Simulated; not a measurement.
**Quadrupolar parameters in Rb2CO3**

The cell is a Materials Project structure (computed, not necessarily an observed phase), atoms as given.

```cif
data_Rb2CO3
_symmetry_space_group_name_H-M 'P2_1/c'
_symmetry_Int_Tables_number 14
_cell_length_a 5.8586
_cell_length_b 10.0276
_cell_length_c 7.4069
_cell_angle_alpha 90.000
_cell_angle_beta 98.432
_cell_angle_gamma 90.000
loop_
_atom_site_label
_atom_site_type_symbol
_atom_site_symmetry_multiplicity
_atom_site_Wyckoff_symbol
_atom_site_fract_x
_atom_site_fract_y
_atom_site_fract_z
Rb1 Rb 4 e 0.2624 0.2754 0.0251
Rb5 Rb 4 e 0.2406 0.9178 0.1887
C C 4 e 0.2487 0.5822 0.2608
O13 O 4 e 0.0705 0.8467 0.7856
O17 O 4 e 0.4123 0.8667 0.6827
O21 O 4 e 0.2628 0.4594 0.3178
```

One atom of each set is listed.

All values are calculated (DFT, r2SCAN, plane waves and PAW, scalar-relativistic, 500 eV cutoff, Γ-centred 4×2×3 k-points, Fermi–Dirac smearing 0.02 eV), not measured.

C_Q = eQV_zz/h, which is 24.18 MHz for Q = 1 b and V_zz = 10²¹ V/m²; η = (V_xx − V_yy)/V_zz.

⁸⁵Rb: I = 5/2, Q = 276.0 mb; ¹⁷O: I = 5/2, Q = -25.58 mb. Quadrupole moments are those of Pyykkö's year-2017 table.

```tsv
site	atoms	first shell	V_zz (10²¹ V/m²)	η	C_Q (MHz)
Rb1	4	6 O at 2.78–3.02 Å	3.19	0.91	21.3
Rb5	4	8 O at 2.95–3.09 Å	6.05	0.38	40.4
C	4	3 O at 1.30 Å	3.04	0.03	–
O13	4	1 C at 1.30 Å; also 5 Rb at 2.84–3.09 Å	-12.43	0.95	7.69
O17	4	1 C at 1.30 Å; also 4 Rb at 2.78–3.03 Å	-12.47	0.92	7.71
O21	4	1 C at 1.30 Å; also 5 Rb at 2.81–3.03 Å	-12.39	0.97	7.66
```

At C V_zz stands upright on the plane through its three neighbours (within 1°).

C has no stable isotope with a ground-state quadrupole moment in the table, so no C_Q is given.

The largest force is 0.3 eV/Å, so the atoms aren't at the calculated equilibrium and relaxing them would move these values. Without spin–orbit coupling (the program notes it for Rb) the gradients can shift by some per cent, and by up to a factor of two, as the program warns. Where η is near 1 the sign of V_zz means little.

The run behind this (24 atoms in its input) took 2.5 min on one thread of Arm Neoverse V1. Launch command: `dft run input.yaml --threads 1 --pin off --max-ram 2560MiB --backend cpu --events-out ev --progress --plain --runs-dir out`. The host was shared, so the time is rough. The program was a development build.
